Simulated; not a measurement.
MgZnO$_{2}$: what symmetry allows forces and stress to be

```
Mg Zn O
1.0
     1.79148    0.72193    4.89066
    -1.17165    0.67645    4.70804
     0.27054   -1.91242    4.89065
Mg Zn O
1 1 2
Direct
  0.00000 0.00000 0.00000
  0.50000 0.50000 0.50000
  0.26638 0.22056 0.26638
  0.73362 0.77944 0.73362
```

Theory: DFT PBEsol, scalar-relativistic, plane waves, PAW.

Plane waves to 420 eV, a k mesh through Γ of 12×12×12 on the computed 4-atom cell and Gaussian smearing (0.02 eV); no spin polarisation.

This distorted cell has space group C2/m, with 4 operations.

Question: Without a calculation: in which directions can each atom feel a force?

Answer: A force must be left unchanged by every operation that keeps its atom in place, so it lies in the space that those operations leave fixed. Atoms that the group maps onto each other feel forces of one size.
```tsv
atom	site symmetry	operations at the site	equivalent to atom	allowed force (Cartesian)
Mg1	2/m	4	1	none
Zn2	2/m	4	2	none
O3	m	2	3	in the plane normal to (0.50, 0.87, 0.00)
O4	m	2	3	in the plane normal to (0.50, 0.87, 0.00)
```

That leaves 2 independent force components of 12. A relaxation in this cell that keeps the symmetry moves the atoms in these directions alone.

Question: And the stress tensor?

Answer: It must be invariant under the point group, which leaves 4 independent components. Linear relations between components hold in this frame.

Question: Do the computed values obey this?

Answer: Yes. Forces (eV/Å):
```
Mg1  0.000  0.000  0.000
Zn2  0.000  0.000  0.000
O3  -0.177  0.102  0.737
O4   0.177 -0.102 -0.737
```

Stress (GPa, compression positive, xx yy zz yz xz xy): 11.16 7.71 11.91 6.14 -10.64 -2.99. The program imposes the same operations on density, forces and stress, so this confirms the analysis and is no independent test of the calculation.

The PBEsol single point behind this (4 atoms in its input) took 13 s of wall time on one thread (processor not recorded). Command: `dft run input.yaml --threads 1 --pin off --max-ram 1331MiB --backend cpu --events-out ev --progress --plain --runs-dir out`. The program was a development build.
